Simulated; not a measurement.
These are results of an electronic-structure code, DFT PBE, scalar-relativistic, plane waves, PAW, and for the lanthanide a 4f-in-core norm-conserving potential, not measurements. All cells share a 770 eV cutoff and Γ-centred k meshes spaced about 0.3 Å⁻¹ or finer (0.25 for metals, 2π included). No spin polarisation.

Temperature and zero-point effects are left out.

Two relaxed structures of ErB2:

1.

```
CELL_PARAMETERS angstrom
1.86421 -5.68226 0.00000
1.86421 5.68226 0.00000
0.00000 0.00000 3.81319
ATOMIC_POSITIONS crystal
Er 0.85453 0.14547 0.75000
Er 0.14547 0.85453 0.25000
B 0.61915 0.38085 0.75000
B 0.38085 0.61915 0.25000
B 0.50000 0.50000 0.00000
B 0.50000 0.50000 0.50000
```

2.

```
CELL_PARAMETERS angstrom
3.26799 0.00000 0.00000
-1.63399 2.83016 0.00000
0.00000 0.00000 3.78959
ATOMIC_POSITIONS crystal
Er 0.00000 0.00000 0.00000
B 0.33333 0.66667 0.50000
B 0.66667 0.33333 0.50000
```

Question: Which is lower in energy, and by how much?

Answer: Cell 2 is lower, by 241 meV/atom. Cell 1 has space group Cmcm (No. 63), 13.5 Å³/atom and no gap on its mesh; cell 2 has the AlB2 type, space group P6/mmm (No. 191), 11.7 Å³/atom and no gap. Counting B atoms around Er (those within 1.25 times the shortest such distance or 1.15 times the sum of covalent radii), cell 1 has Er 9 and cell 2 has Er 12. Cell 1 holds B–B chains (shortest 1.66 Å); cell 2 holds B–B nets (shortest 1.89 Å). The denser one is the lower, and pressure would at first widen the difference. In cell 1, around Er lie 9 B at 2.67–2.68 Å; around B on a site of symmetry m2m lie 2 B at 1.66 Å and 5 Er at 2.67–2.68 Å; B on a site of symmetry 2/m has 2 B at 1.66 Å, 2 B at 1.91 Å and 4 Er at 2.67 Å. In cell 2, Er has 12 B at 2.67 Å; B is surrounded by 3 B at 1.89 Å and 6 Er at 2.67 Å. Both come from trial cells of a structure search. Cell 2 has the structure into which a cell as deposited in COD relaxes.

With atoms moved at random, cell 2 came back. Cell 1 had no clear such test and can be a saddle point.

The lanthanide is trivalent by construction, without f bands, f moments or other valences.

Wall time of the runs, where recorded: PBE cell relaxation (4 runs, 3 to 6 atoms), 39 s to 5.1 min each on one thread; PBE phonon run, 4.5 min on 3 threads. They ran on Arm Neoverse V2. Launch command of the longest: `dft run input.yaml --threads 1 --pin off --max-ram 2816MiB --backend cpu --events-out ev --progress --plain --runs-dir out`. Each time covers all that its run computed. The hosts were shared with other jobs. The program was a development build.
